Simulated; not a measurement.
LaS:

```
La S
1.0
     0.00000    2.92700    2.92700
     2.92700    0.00000    2.92700
     2.92700    2.92700    0.00000
La S
1 1
Direct
  0.00000 0.00000 0.00000
  0.50000 0.50000 0.50000
```

| Quantity | Value |
| --- | --- |
| Program | unnamed code |
| Task | phonons |
| Functional | LDA |
| Potentials or basis | built-in PAW |
| Cutoff | 420 eV (not typed: the program's choice for these potentials) |
| k mesh | 6 × 6 × 6 |
| Occupations | fermi-dirac, width 0.05 eV |
| Spin | no spin polarisation |
| q mesh | 2 × 2 × 2 |
| Path | [["G", "X", "W", "K", "G", "L", "U", "W", "L", "K"], ["U", "X"]] |
| Points for each segment of the path | 8 |

Problem. Is this structure dynamically stable at this level, and how far does the spectrum reach?

Solution. Yes, as far as this q mesh shows: no mode on the path is imaginary. The highest frequency is 254 cm⁻¹.

A q mesh this small can miss soft modes between its points.

Caveat: the q mesh is small, so phonon branches between its points and thermal values are rough.

Timing: the LDA phonon run behind this took 7.5 s of wall time on 2 threads of Intel Xeon 6975P-C (Granite Rapids), with a peak memory of 0.54 GiB. The host was shared, and the program was a development build.
